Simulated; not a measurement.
## InP: an alloy series on one sublattice

InP, F-43m, a = 5.879 Å. The program: PBEsol, PAW, 420 eV, Γ-centred 6×6×6 mesh on 8 atoms, Gaussian smearing 0.01 eV; no spin polarisation. Ga replaces In on a share x of its sites in ordered cells of 8 atoms, relaxed within their symmetry; both ends keep this structure. The mixing energy is per mixed site over the two ends.

```tsv
x	mixing energy (meV/site)	V (Å³/atom)
0.000	0.0	25.393
0.250	?	?
0.500	48.3	22.674
0.750	41.7	21.362
1.000	0.0	20.109
```

Fit the regular-solution form ΔH = Ω x(1 − x), and V = the straight line between the end volumes + b x(1 − x), to the other rows and predict the missing row.

With w = x(1 − x): x = 0.500, w = 0.2500, ΔH/w = 193, excess volume -0.077; x = 0.750, w = 0.1875, ΔH/w = 222, excess volume -0.068. Least squares through zero (Σ w·y / Σ w²) gives Ω = 203.7 meV and b = -0.3277 Å³. At face value a random solution would unmix below Ω/2k_B = 1200 K. At x = 0.250, w = 0.1875: ΔH = 38.2 meV/site and V = 24.011 Å³/atom (computed 24.003). The run gave 31.8 meV/site, so the fit is 6.4 meV/site too high, 13 % of the span of the series, against an rms of 3.1 meV/site on the fitted rows. ΔH/w is 170 meV in this row and 193 to 222 in the others: each row is one ordered cell, not a random alloy, and the form has no term for order or for a skew between the two ends.

The computed energies at x = 0.250 and 0.750 differ by 9.9 meV/site, though both cells hold the same order with the two species exchanged: a skew, which a form symmetric in x can't hold.

Cost: 5 runs of about 7.3 core-minutes in all, on Arm Neoverse V1 (shared hosts).